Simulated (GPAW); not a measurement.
Crystal: BaFeO3.

```
CELL_PARAMETERS angstrom
4.02000 0.00000 0.00000
0.00000 4.02000 0.00000
0.00000 0.00000 4.02000
ATOMIC_POSITIONS crystal
Ba 0.00000 0.00000 0.00000
Fe 0.50000 0.50000 0.50000
O 0.50000 0.00000 0.50000
O 0.00000 0.50000 0.50000
O 0.50000 0.50000 0.00000
```

Base run:

- Program: GPAW 26.7.0
- Functional: PBEsol
- Potentials or basis: PAW data sets generated in the run's folder for this functional
- Cutoff: 800 eV
- Basis: pw
- k mesh: 6 × 6 × 6
- Occupations: fermi-dirac, width 0.05 eV
- Spin: collinear spin, ferromagnetic start
- Starting moments: [0.0, 3.0, 0.0, 0.0, 0.0] μB
- Hubbard terms: Fe d U = 3 eV

Its results: pressure -6.8 GPa; net moment 4.14 μB per cell; site moments Ba +0.01; Fe +3.74; O +0.07 μB.

Problem. The run is repeated on the same cell with these changes: hubbard terms from Fe d U = 3 eV to none. What comes out?

Solution. Pressure -10.5 GPa; net moment 3.84 μB per cell; site moments Ba +0.01; Fe +3.11; O +0.13 μB.

Caveats: a cell with one magnetic atom can't hold antiferromagnetic order, which such compounds often take.

Wall times with 5 atoms in the input: PBEsol+U band structure, 3.9 min; PBEsol band structure, 4 min. They ran on one thread of Arm Neoverse V2. This isn't a like-for-like benchmark. The hosts were shared, so the times are rough.
